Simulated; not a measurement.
# NiCl2: properties at the relaxed cell

Aim: for NiCl2, relax it again with other functionals.

Method: DFT PBE+D3(BJ), scalar-relativistic, plane waves, PAW.

### Step 1. Starting point

The structure is trigonal, space group R-3m (No. 166). The conventional cell has a = 3.452 Å, b = 3.452 Å, c = 17.191 Å, α = 90.00°, β = 90.00°, γ = 120.00°. Ni (site symmetry -3m) is surrounded by 6 Cl at 2.39 Å. Cl (site symmetry 3m) is surrounded by 3 Ni at 2.39 Å.

Coordinates:

```cif
data_structure
_symmetry_space_group_name_H-M 'R-3m:H'
_symmetry_Int_Tables_number 166
_cell_length_a 3.4520
_cell_length_b 3.4520
_cell_length_c 17.1914
_cell_angle_alpha 90.000
_cell_angle_beta 90.000
_cell_angle_gamma 120.000
_cell_volume 177.42
loop_
_atom_site_label
_atom_site_type_symbol
_atom_site_symmetry_multiplicity
_atom_site_Wyckoff_symbol
_atom_site_fract_x
_atom_site_fract_y
_atom_site_fract_z
_atom_site_occupancy
Ni1 Ni 3 a 0.00000 0.00000 0.00000 1
Cl1 Cl 6 c 0.33333 0.66667 0.92378 1
```

This cell was relaxed beforehand with the same method: volume 19.71 Å³/atom, gap on the mesh 1.05 eV, site moments up to 1.5 μB.

### Step 2. The cell under LDA

Input file input.yaml:

```yaml
crystal:
  lattice:
    - [1.7260172072, 0.9965164992, 5.7304700953]
    - [-1.7260172072, 0.9965164992, 5.7304700953]
    - [0.0, -1.9930329984, 5.7304700953]
  atoms:
    - { symbol: Ni, position: [0.0, 0.0, 0.0], spin: 1.62 }
    - { symbol: Cl, position: [0.2571175323, 0.2571175323, 0.2571175323], spin: 0.23 }
    - { symbol: Cl, position: [0.7428824677, 0.7428824677, 0.7428824677], spin: 0.23 }
basis:
  ecutwfc: 420
kpoints:
  mp_grid: { grid: [9, 9, 9] }
hamiltonian:
  xc: lda
scf:
  occupations: { method: gaussian, width: 0.02 }
output:
  forces: true
  stress: true
  eigenvalues: true
  populations: true
magnetization:
  spin_polarized: true
relax:
  adjacent_minimum: "off"
  f_tol: 0.005
  max_steps: 50
  cell: { stress_tol: 0.05 }
```

The program printed:

```text
Warning: RAYON_NUM_THREADS=1 ignored (pool sized by the plan → 1); use --threads N
basis.fft_grid_basis auto: the FFT boxes are laid along the combinations [[1, 0, -1], [0, 1, -1], [0, 0, 1]] of the cell's own vectors, 3.452, 3.452 and 6.067 Å long. The dense box has 24×24×45 points. Along the cell's own vectors, as sized, it would have 45×45×45, 3.52 times as many. Of the 12 symmetry operations that the crystal satisfies within crystal.symmetry.tolerance (time reversal apart; of a slab, those that keep its plane) the dense box along the cell's own vectors carries 12, and the one as laid loses 8 of those. basis.fft_grid_basis: typed keeps the cell's own vectors: state it where this run's energies or levels are differenced outside the engine with another run's, or held beside a run that keeps those vectors.
Engine: dft, aarch64-unknown-linux-gnu
Pseudopotentials: kind: paw
Pseudopotential: Ni, paw, valence charge 18, recommended cutoff 420 eV (normal), Ni.paw
Pseudopotential: Cl, paw, valence charge 7, recommended cutoff 420 eV (normal), Cl.paw
Functional definition: SPW92
  exchange = slater_x
  correlation = pw_c
Crystal: 3 atoms, lattice volume = 59.139 Å³
Basis set: ecut = 420 eV, 1135 PW (Γ), FFT grids on a1−a3, a2−a3, a3
Bands: 22, of which v1, the nominal top of the filled ones, is band 16 counted from 1 (15 counted from 0)
Symmetry: 12 space group operations
Space group: R-3m (ITA 166), of the structure as read, at distance tolerance 3.9e-5 Å
Magnetic group: BNS 166.97 (UNI 1327), of the structure as read, at distance tolerance 3.9e-5 Å
k-points: 85 of 729
Non-local potential: Ni, projectors of the file, l = 0: 3, l = 1: 2, l = 2: 3, l = 3: 1
Non-local potential: Cl, projectors of the file, l = 0: 2, l = 1: 2, l = 2: 2
PAW form: soft (Blöchl's): semilocal exchange-correlation on the pseudo side does not see the compensation charge
PAW frozen core: Ni, regenerated for the run's functional, and the local potential with it (the file was generated under x = pbe(κ = 0.804, μ = 0.2195149727645171), c = pbe(β = 0.06672455060314922))
PAW frozen core: Cl, regenerated for the run's functional, and the local potential with it (the file was generated under x = pbe(κ = 0.804, μ = 0.2195149727645171), c = pbe(β = 0.06672455060314922))
PAW one-centre angular grid: Ni, 590 points (default); XC on 64 Gauss nodes
PAW one-centre angular grid: Cl, 110 points (default); XC on 64 Gauss nodes
Initial density: superposition of atomic densities (chi_scale 0.1, normalization cell, long waves kept (reshape's long-wave potential 0.24 eV rms))
Starting moments: Σ|m| = 2.08 μB on 3 of 3 sites
Initial wavefunctions: pseudopotential atomic-orbital guess
Functional: x = slater, c = lda
SCF iter   1: F=—  HF=-7864.642693 eV  |F-HF|=—  |Δ(HF+E_count)|=         —  Δρ=1.44e-1 (↑7.30e-2 ↓1.44e-1)  dr2=2.87e1  dr2_m=7.56e-1  M=1.891 μB ∫|m|=1.892 μB  β_m=0.30  ethr=3.10e-3  ⟨swp⟩=6.1  Hψ=17650  notcnv=0
Mixer restart at iter 1: flushing history
preconditioner: auto → Kerker (q_TF=auto, 2.463 Å⁻¹)  [metal: Δε(μ)=0.007 eV  Ē_g=11.914 eV  σ=0.020 eV  W_gap=0.20  n_scr=16 (ndim 8)  ℏωp=23.7 eV  f_vac=0.080  D(μ)=2.56/eV (n_scr^D=28)]
spin=Collinear: Kerker preconditioning applied to the charge; magnetization (m = ρ↑ − ρ↓) channel mixes plain (no charge-response kernel on spin).
SCF iter   2: F=—  HF=-7863.867574 eV  |F-HF|=—  |Δ(HF+E_count)|=   7.75e-1  Δρ=4.44e-2 (↑2.53e-2 ↓4.44e-2)  dr2=5.80e0  dr2_m=1.28e-1  M=2.000 μB ∫|m|=2.009 μB  β_m=0.35  ethr=3.10e-3  ⟨swp⟩=3.3  Hψ=9585  notcnv=0  defer=294
preconditioner: auto → none  [insulator: Δε(μ)=0.162 eV  Ē_g=11.524 eV  σ=0.020 eV  W_gap=1.00  n_scr=16 (ndim 8)  ℏωp=23.7 eV  f_vac=0.059  D(μ)=0.00/eV (n_scr^D=0)  ε∞_Penn≈5.2]
SCF iter   3: F=—  HF=-7862.951899 eV  |F-HF|=—  |Δ(HF+E_count)|=   9.16e-1  Δρ=2.55e-2 (↑1.11e-2 ↓2.55e-2)  dr2=1.90e-1  dr2_m=7.29e-2  M=2.000 μB ∫|m|=2.024 μB  β_m=0.40  ethr=3.10e-3  ⟨swp⟩=3.2  Hψ=7602  notcnv=0  defer=304
SCF iter   4: F=—  HF=-7862.974452 eV  |F-HF|=—  |Δ(HF+E_count)|=         —  Δρ=1.64e-2 (↑4.88e-3 ↓1.64e-2)  dr2=3.66e-2  dr2_m=4.08e-2  M=2.000 μB ∫|m|=2.029 μB  β_m=0.40  ethr=5.95e-4  ⟨swp⟩=2.4  Hψ=8284  notcnv=0  defer=306
Mixer restart at iter 4: flushing history
SCF iter   5: F=—  HF=-7863.036369 eV  |F-HF|=—  |Δ(HF+E_count)|=   6.19e-2  Δρ=8.30e-3 (↑4.89e-3 ↓8.30e-3)  dr2=1.03e-2  dr2_m=1.65e-2  M=2.000 μB ∫|m|=2.033 μB  β_m=0.58  ethr=1.14e-4  ⟨swp⟩=2.2  Hψ=7066  notcnv=0  defer=306
SCF iter   6: F=—  HF=-7863.117415 eV  |F-HF|=—  |Δ(HF+E_count)|=   8.10e-2  Δρ=1.47e-2 (↑5.18e-3 ↓1.47e-2)  dr2=1.53e-1  dr2_m=1.37e-2  M=2.000 μB ∫|m|=2.039 μB  β_m=0.35  ethr=3.21e-5  ⟨swp⟩=3.0  Hψ=7886  notcnv=0  defer=306  recentre
SCF iter   7: F=—  HF=-7863.096949 eV  |F-HF|=—  |Δ(HF+E_count)|=   2.05e-2  Δρ=2.71e-3 (↑1.90e-3 ↓2.71e-3)  dr2=7.01e-4  dr2_m=2.47e-3  M=2.000 μB ∫|m|=2.038 μB  β_m=0.48  ethr=3.21e-5  ⟨swp⟩=3.0  Hψ=9239  notcnv=0  defer=305
SCF iter   8: F=—  HF=-7863.101534 eV  |F-HF|=—  |Δ(HF+E_count)|=   4.59e-3  Δρ=8.16e-4 (↑3.93e-4 ↓8.16e-4)  dr2=5.87e-4  dr2_m=1.59e-4  M=2.000 μB ∫|m|=2.041 μB  β_m=0.47  ethr=2.19e-6  ⟨swp⟩=2.0  Hψ=7175  notcnv=0  defer=305
SCF iter   9: F=—  HF=-7863.101396 eV  |F-HF|=—  |Δ(HF+E_count)|=   1.38e-4  Δρ=2.05e-4 (↑2.05e-4 ↓1.15e-4)  dr2=1.94e-5  dr2_m=8.15e-6  M=2.000 μB ∫|m|=2.041 μB  β_m=0.66  ethr=1.83e-6  ⟨swp⟩=2.0  Hψ=5282  notcnv=0  defer=305
SCF iter  10: F=—  HF=-7863.101421 eV  |F-HF|=—  |Δ(HF+E_count)|=   2.47e-5  Δρ=6.02e-5 (↑6.02e-5 ↓2.96e-5)  dr2=6.21e-7  dr2_m=1.00e-6  M=2.000 μB ∫|m|=2.041 μB  β_m=0.75  ethr=6.06e-8  ⟨swp⟩=2.0  Hψ=5363  notcnv=0  defer=305
SCF iter  11: F=—  HF=-7863.101421 eV  |F-HF|=—  |Δ(HF+E_count)|=   2.37e-7  Δρ=6.98e-6 (↑6.98e-6 ↓6.36e-6)  dr2=3.80e-8  dr2_m=1.50e-8  M=2.000 μB ∫|m|=2.041 μB  β_m=0.72  ethr=1.94e-9  ⟨swp⟩=2.0  Hψ=5759  notcnv=0  defer=305
SCF iter  12: F=—  HF=-7863.101421 eV  |F-HF|=—  |Δ(HF+E_count)|=  2.12e-10  Δρ=9.41e-7 (↑9.41e-7 ↓5.24e-7)  dr2=1.46e-9  dr2_m=5.14e-11  M=2.000 μB ∫|m|=2.041 μB  β_m=0.70  ethr=1.19e-10  ⟨swp⟩=2.0  Hψ=5727  notcnv=0  defer=305
SCF iter  13: F=-7863.101421 eV  HF=-7863.101421 eV  |F-HF|=1.04e-9  |Δ(HF+E_count)|=  3.75e-10  Δρ=1.33e-6 (↑2.25e-7 ↓1.33e-6)  dr2=1.18e-9  dr2_m=2.10e-10  M=2.000 μB ∫|m|=2.041 μB  ethr=4.57e-12  ⟨swp⟩=8.4  Hψ=17702  notcnv=0
SCF 1 converged in 13 iterations: F = -7863.101421 eV  dr2 = 1.18e-9
relax step   1: F+E_penalty+E_count = -7863.10142099 eV  Δ(F+E_penalty+E_count) = +0.000e0 eV  max|allowed force component| = 5.995e-1 eV/Å  Δτ_max = 0.0000 Å  P = -5.280 GPa  Ω = 59.139 Å³  (13 SCF iters, dr2 threshold 1.00e-7 eV, accepted)
[... 16 lines left out ...]
relax step   2: F+E_penalty+E_count = -7863.16794830 eV  Δ(F+E_penalty+E_count) = -6.653e-2 eV  max|allowed force component| = 2.705e-1 eV/Å  Δτ_max = 0.0010 Å  P = -2.399 GPa  Ω = 56.459 Å³  energy of the carried Pulay correction = +3.524e-4 eV  (8 SCF iters, dr2 threshold 3.00e-7 eV, accepted)
[... 13 lines left out ...]
relax step   3: F+E_penalty+E_count = -7863.18219632 eV  Δ(F+E_penalty+E_count) = -1.425e-2 eV  max|allowed force component| = 3.692e-2 eV/Å  Δτ_max = 0.0047 Å  P = +0.445 GPa  Ω = 54.160 Å³  energy of the carried Pulay correction = +6.682e-4 eV  (8 SCF iters, dr2 threshold 3.00e-7 eV, accepted)
[... 12 lines left out ...]
relax step   4: F+E_penalty+E_count = -7863.18257568 eV  Δ(F+E_penalty+E_count) = -3.794e-4 eV  max|allowed force component| = 3.168e-3 eV/Å  Δτ_max = 0.0020 Å  P = -0.021 GPa  Ω = 54.525 Å³  energy of the carried Pulay correction = +6.172e-4 eV  (8 SCF iters, dr2 threshold 3.00e-7 eV, accepted)
[... 14 lines left out ...]
relax step   5: F+E_penalty+E_count = -7863.18260870 eV  Δ(F+E_penalty+E_count) = -3.302e-5 eV  max|allowed force component| = 2.461e-3 eV/Å  Δτ_max = 0.0025 Å  P = -0.008 GPa  Ω = 54.428 Å³  energy of the carried Pulay correction = +6.307e-4 eV  (10 SCF iters, accepted)
[... 12 lines left out ...]
relax step   6: F+E_penalty+E_count = -7863.18196172 eV  Δ(F+E_penalty+E_count) = +6.470e-4 eV  max|allowed force component| = 2.349e-3 eV/Å  Δτ_max = 0.0000 Å  P = -0.004 GPa  Ω = 54.428 Å³  stress off target by 2.71e-2 GPa  SCF on the basis re-selected at this cell (its energy is not comparable with the rows above)  (8 SCF iters)
basis re-selected at this cell: Δ(F+E_penalty+E_count) = +6.470e-4 eV, ΔP = +0.004 GPa vs the last step (what re-selecting the basis moved, of the pressure what is left beyond the Pulay correction that the steps carried, after the strain that the cell walked since its last selection, with what the two solves' SCF thresholds leave and, on support functions, any second-order correction that the steps lacked; it is no measure of the basis error at this ecutwfc). The dense FFT grid was sized anew with the basis: this SCF ran on 24×24×40 points, the steps before it on 24×24×45, so part of this shift can come from that change (see relax.cell in the input reference). This SCF's stress stands 2.71e-2 GPa from its target on what of the cell is left free (relax.cell.stress_tol is 5.00e-2 GPa) and its largest allowed force component is 2.35e-3 eV/Å (relax.f_tol is 5.00e-3 eV/Å): within both
SCF converged after 8 iterations
Magnetization: 2.0000 μB (17.0000 up, 15.0000 down)
Absolute magnetization: 2.0384 μB (∫|ρ↑−ρ↓|, with the PAW one-centre terms)
Spin contamination: 0.0029 ħ² per cell (⟨S²⟩ above its minimum at these occupations)
Per-site moments (μB) at R_I (Å): [(1.3820213514654596, 0.9583136251438406), (0.23892846047194966, 0.9583136251438406), (0.23892846047194985, 0.9583136251438412)]
Free energy (F): -7863.181962 eV
Harris-Foulkes:  -7863.181962 eV  (|F-HF|=1.36e-11)
Internal energy: -7863.181962 eV  (E = F + TS)
E sigma→0 (E₀):  -7863.181962 eV
Fermi energy:    7.041354 eV
--- Per-component energies (eV) ---
  E_band       = -487.836075
  E_kinetic    = 603.207946
  E_local      = -6141.054568  (includes V_loc(G=0)·N_el)
  E_nonlocal   = 705.139426
  E_hartree    = 2610.815924
  E_xc         = -294.854226
  E_vxc        = -350.356732  (∫ρ·V_xc dr)
  E_paw        = -2816.406670  (= ΣΔE_a)
  E_vpaw       = -526.404271  (= ΣTr[D̂ρ^β])
  E_aug_tail   = 0.000609  (compensation charges beyond the density's cutoff)
  E_ewald      = -2530.845507
  E_core_change = 0.815104  (= ΣΔE_core)
  E_smearing   = -0.000000  (= −TS)
  E_closure    = 0.000000  (closes the sum)
  Σ components = -7863.181962   (vs F -7863.181962, Δ=0.00e0)
--- Forces (eV/Å), atoms counted from 1 ---
  atom   1  Ni     0.00000000    -0.00000000     0.00000000
  atom   2  Cl     0.00000000     0.00000000     0.00234909
  atom   3  Cl    -0.00000000    -0.00000000    -0.00234909
  max |Σ_I F_I| component: 9.25e-18 eV/Å
--- Stress (GPa, compression-positive) ---
        0.006972      -0.000000      -0.000000
        0.000000       0.006972       0.000000
       -0.000000       0.000000      -0.027129
  P = ⅓ Tr σ = -0.0044 GPa (-0.044 kbar)
--- Band table (eV; the first three rows and the last of 170) ---
  k-point 0 ↑: bands = ["-96.4409", "-57.2495", "-57.2495", "-57.2485", "-9.8999", "-8.4976", "0.4724", "2.0857", "2.0857", "4.5340", "4.5340", "4.7927", "4.7927", "5.0202", "5.0783", "6.7344", "6.7344", "11.3516", "12.3162", "15.3769", "15.3769", "17.2579"]
  k-point 1 ↑: bands = ["-96.4409", "-57.2500", "-57.2496", "-57.2484", "-9.7879", "-8.4657", "0.6190", "1.9549", "2.1114", "3.8261", "4.1637", "4.7395", "4.9774", "5.0807", "5.2532", "6.4212", "6.6340", "11.9586", "12.9217", "14.7673", "15.7506", "17.1510"]
  k-point 2 ↑: bands = ["-96.4408", "-57.2513", "-57.2500", "-57.2482", "-9.4784", "-8.3911", "0.9948", "1.6735", "2.1704", "2.5836", "3.7464", "4.4831", "4.7212", "5.2250", "5.3301", "6.1370", "6.4834", "12.9881", "13.3931", "14.9583", "16.2301", "16.5782"]
  k-point 84 ↓: bands = ["-94.7627", "-55.6297", "-55.6293", "-55.6200", "-9.3317", "-8.4322", "1.8398", "2.5242", "3.0146", "4.0521", "4.2436", "4.6351", "5.6942", "5.8490", "6.2969", "7.6989", "7.9678", "13.3984", "13.5140", "15.5096", "15.8804", "16.2529"]
--- Relaxed structure (5 steps of the walk, 5 accepted, 1 SCFs on fresh bases) ---
  F+E_penalty+E_count = -7863.18196172 eV   max|allowed force component| = 2.349e-3 eV/Å   (the final SCF, on the basis selected at the relaxed cell)
  cell:  # Å, volume = 54.4283 Å³
    - [1.685505478014076, 0.9731270414520158, 5.530616638982357]
    - [-1.685505478014076, 0.9731270414520158, 5.530616638982357]
    - [-5.4418073970592276e-34, -1.9462540829040316, 5.530616638982357]
  atoms:
    - { symbol: Ni, position: [2.943103593086426e-20, 2.9431035930866016e-20, 2.943103593086501e-20] }
    - { symbol: Cl, position: [0.25687563924154777, 0.25687563924154777, 0.25687563924154777] }
    - { symbol: Cl, position: [0.7431243607584523, 0.7431243607584523, 0.7431243607584523] }
--- Löwdin populations: 3 sites ---
  site symbol       q [e]    m [muB]
     0     Ni     17.1684     1.3091
     1     Cl      7.3123     0.3473
     2     Cl      7.3123     0.3473
  spilling = 0.006466 (of n_electrons = 32.000000)
```

It took 70 s on 1 thread of an Arm CPU, shared host; peak memory 0.45 GiB.

Relaxation path:

| step | energy from step 1 (eV/cell) | largest force component (eV/Å) | pressure (GPa) | volume (Å³) |
| --- | --- | --- | --- | --- |
| 1 | 0.0000 | 0.5995 | -5.28 | 59.14 |
| 2 | -0.0665 | 0.2705 | -2.40 | 56.46 |
| 3 | -0.0808 | 0.0369 | 0.44 | 54.16 |
| 4 | -0.0812 | 0.0032 | -0.02 | 54.53 |
| 5 | -0.0812 | 0.0025 | -0.01 | 54.43 |
| 6 | -0.0805 | 0.0023 | 0.00 | 54.43 |

Step 1 is the start. Step 6 repeats the geometry before it on a plane-wave basis chosen anew for that cell, so its energy need not be comparable with the rows above.

Lengths and angles in the start's conventional setting:

|  | before | after | change |
| --- | --- | --- | --- |
| a (Å) | 3.452 | 3.371 | -2.3 % |
| b (Å) | 3.452 | 3.371 | -2.3 % |
| c (Å) | 17.191 | 16.592 | -3.5 % |
| volume (Å³/atom) | 19.71 | 18.14 | -8.0 % |
| shortest distance (Å) | 2.385 | 2.323 | -2.6 % |
| space group (0.01 Å) | R-3m | R-3m | same |

The run keeps the 12 symmetry operations of the start, so it could not have lowered the symmetry.

Per atom:

| atom | moment in the atom's sphere (μB) | Löwdin electrons |
| --- | --- | --- |
| Ni1 | 1.38 | 17.17 |
| Cl2 | 0.24 | 7.31 |
| Cl3 | 0.24 | 7.31 |

The Löwdin counts miss 0.21 of the 32 electrons, which the atomic orbitals do not span, so they are no charges.

[end of part 1 of 2]
